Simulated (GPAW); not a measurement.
Crystal: V.

```
V
1.0
    -1.51435    1.51435    1.51435
     1.51435   -1.51435    1.51435
     1.51435    1.51435   -1.51435
V
1
Direct
  0.00000 0.00000 0.00000
```

Program: GPAW 26.7.0. Alike in all runs: task band structure; spin collinear, ferromagnetic start; cell as given; k mesh 12 × 12 × 12; cutoff (eV) 600.

Question: Order these runs on this cell by their pressure, lowest first.
A. level r2SCAN+D3(BJ)+U; potentials or basis GPAW PAW data sets (gpaw-data 1.2.1), pw; U V d U = 4 eV; smearing methfessel-paxton 0.1 eV; band points 80; smearing order 1
B. level BLYP; potentials or basis PAW data sets generated in the run's folder for this functional, pw; smearing fermi-dirac 0.05 eV; band points 80; eigensolver davidson
C. level r2SCAN; potentials or basis GPAW PAW data sets (gpaw-data 1.2.1), pw; smearing fermi-dirac 0.05 eV; band points 60

Answer: C (-4.3 GPa), B (-0.4 GPa), A (38.8 GPa).

Caveats: the PAW data sets were made with another functional, which shifts forces and pressure a little (some runs); the pressure on the cell as given is tens of GPa (some runs); this smearing can pin the Fermi level at a band edge (some runs); pairwise dispersion overbinds metals, which lowers pressure and volume (some runs); the U is typed as a test and isn't derived for this compound (some runs).

Runs at the PBE level aren't shown here.

Wall times: BLYP band structure, 36 s; r2SCAN band structure, 92 s; r2SCAN+D3(BJ)+U band structure, 1.8 min. They ran on one thread of Arm Neoverse V1. Each time covers all that its run computed. The hosts were shared with other jobs.
